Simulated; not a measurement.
## GaHO2 under changes of volume

One of the cells (7.869 Å³/atom); the others are scaled copies at fixed shape and fractional positions:

```
CELL_PARAMETERS angstrom
2.96465 0.00000 0.00000
0.00000 4.33356 0.00000
0.00000 0.00000 4.90007
ATOMIC_POSITIONS crystal
Ga 0.00000 0.77525 0.00125
Ga 0.50000 0.22475 0.50125
O 0.50000 0.00880 0.85026
O 0.00000 0.99120 0.35026
O 0.50000 0.49504 0.14305
O 0.00000 0.50496 0.64305
H 0.00000 0.69493 0.51875
H 0.50000 0.30507 0.01875
```

The cell comes from a database or a generator and needn't be the stable form of this composition.

```yaml
Program: an electronic-structure code
Functional: PBE
Potentials_or_basis: built-in PAW
Cutoff: "420 eV (not typed: the program's choice for these potentials)"
k_mesh: 9 × 6 × 6
Occupations: fermi-dirac, width 0.05 eV
Spin: no spin polarisation
```

| volume (Å³/atom) | energy over the lowest point (meV/atom) | pressure (GPa) | gap on the mesh (eV) | largest force (eV/Å) |
| --- | --- | --- | --- | --- |
| 7.397 | 52.34 | 23.5 | 4.10 | 0.869 |
| 7.554 | ? | ? | ? | ? |
| 7.712 | 17.24 | 12.6 | 3.63 | 0.422 |
| 7.869 | 7.24 | 7.9 | 3.41 | 0.217 |
| 8.027 | 1.65 | 3.6 | 3.20 | 0.081 |
| 8.184 | 0.00 | -0.2 | 3.00 | 0.194 |
| 8.341 | 1.89 | -3.6 | 2.80 | 0.360 |

Problem. What does the run at 7.554 Å³/atom give?

Solution. Energy over the lowest point 32.09 meV/atom; pressure 17.8 GPa; gap on the mesh 3.86 eV; largest force 0.640 eV/Å.

Worked out: A Birch-Murnaghan fit of order 3 (a polynomial in V^(-2/3)) to the other rows has its minimum at 8.18 Å³/atom with B0 = V·E''(V) = 189 GPa and B' = 4.3 at fixed shape and positions, which overstates the stiffness. It gives 32.14 meV/atom at 7.554 Å³/atom, against the run's 32.09, and -dE/dV = 17.8 GPa, against 17.8. A straight line through the other rows of the gap, of slope -10.8 eV per unit of ln V (its deformation potential), gives 3.86 eV, against the run's 3.86.

Energies are extrapolated to zero smearing.

Caveats: odd divisions of the mesh miss points on the zone boundary, where band edges often lie, so the gap on the mesh can be too wide.

Spin-orbit coupling on Ga is left out.

Timing: 7 timed runs behind this (PBE single point; inputs of 8 atoms) took 2.8 to 3.1 s of wall time each (median 2.9 s), on 4 threads of Arm Neoverse V2. Launch command: `dft run input.yaml --threads 4 --pin off --max-ram 10240MiB --backend cpu --events-out ev --progress --plain --runs-dir out`. The hosts were shared, so the times are rough. The program was a development build.
